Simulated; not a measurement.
input.yaml

```yaml
crystal:
  lattice:
    - [3.4595687526, 0.0, 0.0]
    - [-1.7297843763, 2.9960744259, 0.0]
    - [0.0, 0.0, 3.504576274]
  atoms:
    - { symbol: Hf, position: [0.0, 0.0, 0.0] }
    - { symbol: S, position: [0.66666667, 0.33333333, 0.5] }
basis:
  ecutwfc: 420
kpoints:
  mp_grid: { grid: [15, 15, 12] }
hamiltonian:
  xc: lda
scf:
  occupations: { method: gaussian, width: 0.1 }
output:
  forces: true
  stress: true
  eigenvalues: true
```

It can be run as
```bash
dft run input.yaml --threads 1 --pin off --backend cpu --events-out ev --progress --plain --runs-dir out  # memory cap (--max-ram) not shown
```

Computed with DFT LDA, scalar-relativistic, plane waves, PAW.

Abridged output:

```
Pseudopotentials: kind: paw
Pseudopotential: Hf, paw, valence charge 26, recommended cutoff 420 eV (normal)
Pseudopotential: S, paw, valence charge 6, recommended cutoff 420 eV (normal)
Functional definition: SPW92
Crystal: 2 atoms, lattice volume = 36.325 Å³
Basis set: ecut = 420 eV, 701 PW (Γ)
Bands: 20, of which v1, the nominal top of the filled ones, is band 16 counted from 1 (15 counted from 0)
Symmetry: 12 space group operations
Space group: P-6m2 (ITA 187), of the structure as read, at distance tolerance 3.3e-5 Å
k-points: 189 of 2700 (time reversal used)
Initial density: superposition of atomic densities (neutral atoms: chi_scale 0, normalization atom), corrected by the library's trained network
Initial wavefunctions: pseudopotential atomic-orbital guess
Functional: x = slater, c = lda
SCF iter   1: F=—  HF=-16349.619241 eV  |F-HF|=—  |Δ(HF+E_count)|=         —  Δρ=6.59e-3  dr2=1.74e-2  ethr=1.77e-3  ⟨swp⟩=5.0  Hψ=16081  notcnv=0
SCF iter   2: F=—  HF=-16349.616220 eV  |F-HF|=—  |Δ(HF+E_count)|=   3.02e-3  Δρ=4.14e-3  dr2=7.98e-3  ethr=5.45e-5  ⟨swp⟩=1.0  Hψ=5294  notcnv=0
SCF iter   3: F=—  HF=-16349.613982 eV  |F-HF|=—  |Δ(HF+E_count)|=   2.24e-3  Δρ=9.82e-4  dr2=2.84e-4  ethr=2.49e-5  ⟨swp⟩=2.0  Hψ=6053  notcnv=0
SCF iter   4: F=—  HF=-16349.613378 eV  |F-HF|=—  |Δ(HF+E_count)|=   6.03e-4  Δρ=3.65e-4  dr2=2.20e-5  ethr=8.88e-7  ⟨swp⟩=2.1  Hψ=6875  notcnv=0
SCF iter   5: F=—  HF=-16349.613372 eV  |F-HF|=—  |Δ(HF+E_count)|=   6.57e-6  Δρ=5.30e-5  dr2=1.88e-6  ethr=6.87e-8  ⟨swp⟩=2.2  Hψ=6178  notcnv=0
SCF iter   6: F=—  HF=-16349.613371 eV  |F-HF|=—  |Δ(HF+E_count)|=   5.16e-7  Δρ=2.10e-5  dr2=2.20e-7  ethr=5.89e-9  ⟨swp⟩=2.0  Hψ=6742  notcnv=0
SCF iter   7: F=-16349.613371 eV  HF=-16349.613371 eV  |F-HF|=1.36e-8  |Δ(HF+E_count)|=   5.20e-8  Δρ=6.45e-6  dr2=1.66e-8  ethr=3.13e-10  ⟨swp⟩=5.2  Hψ=14970  notcnv=0
SCF 1 converged in 7 iterations: F = -16349.613371 eV  dr2 = 1.66e-8
SCF converged after 7 iterations
Free energy (F): -16349.613371 eV
Harris-Foulkes:  -16349.613371 eV  (|F-HF|=1.36e-8)
Internal energy: -16349.612393 eV  (E = F + TS)
E sigma→0 (E₀):  -16349.612882 eV
Entropy (-TS):   -0.000978 eV (-0.489 meV/atom)
Fermi energy:    17.053853 eV
--- Per-component energies (eV) ---
  E_band       = -13.228408
  E_kinetic    = 530.848979
  E_local      = -5851.296408  (includes V_loc(G=0)·N_el)
  E_nonlocal   = -1204.747851
  E_hartree    = 2726.668971
  E_xc         = -394.003392
  E_vxc        = -354.781368  (∫ρ·V_xc dr)
  E_paw        = -7252.750805  (= ΣΔE_a)
  E_vpaw       = 1413.413879  (= ΣTr[D̂ρ^β])
  E_aug_tail   = 0.000000  (compensation charges beyond the density's cutoff)
  E_ewald      = -4906.942328
  E_core_change = 2.610440  (= ΣΔE_core)
  E_smearing   = -0.000978  (= −TS)
--- Forces (eV/Å), atoms counted from 1 ---
  atom   1  Hf     0.00000000     0.00000000     0.00000000
  atom   2  S      0.00000000     0.00000000     0.00000000
--- Stress (GPa, compression-positive) ---
      -14.501952       0.000000       0.000000
        0.000000     -14.501952       0.000000
        0.000000       0.000000     -16.564635
  P = ⅓ Tr σ = -15.1895 GPa (-151.895 kbar)
--- Band table (eV; the first three rows and the last of 189) ---
  k-point 0: bands = ["-45.7528", "-14.4869", "-14.2526", "-14.2526", "1.1569", "4.2118", "4.2118", "4.2121", "4.2121", "4.2128", "4.2559", "4.2863", "13.1593", "13.1593", "13.2848", "14.1208", "18.0913", "19.3167", "19.3167", "19.7054"]
  k-point 1: bands = ["-45.7524", "-14.5018", "-14.2514", "-14.2514", "1.2315", "4.2104", "4.2104", "4.2116", "4.2138", "4.2138", "4.2557", "4.2863", "12.5034", "13.1907", "13.1907", "14.8117", "18.3164", "18.6466", "18.6466", "20.2865"]
  k-point 2: bands = ["-45.7513", "-14.5421", "-14.2481", "-14.2481", "1.4439", "4.2081", "4.2081", "4.2087", "4.2170", "4.2170", "4.2549", "4.2864", "11.3940", "13.2759", "13.2759", "15.7355", "17.9207", "17.9207", "18.8932", "20.5799"]
  k-point 188: bands = ["-45.7331", "-14.6199", "-14.4408", "-14.4156", "2.7956", "4.2155", "4.2156", "4.2195", "4.2199", "4.2520", "4.2741", "4.3097", "10.1531", "10.7126", "12.0415", "16.7299", "19.1580", "20.3498", "20.7811", "22.1009"]
```

The calculation finished and met its thresholds.

Spin–orbit coupling is left out, which can shift energies with elements as heavy as these.

Timing: the LDA single point behind this (2 atoms in its input) took 19 s of wall time on one thread (processor not recorded). The program was a development build.
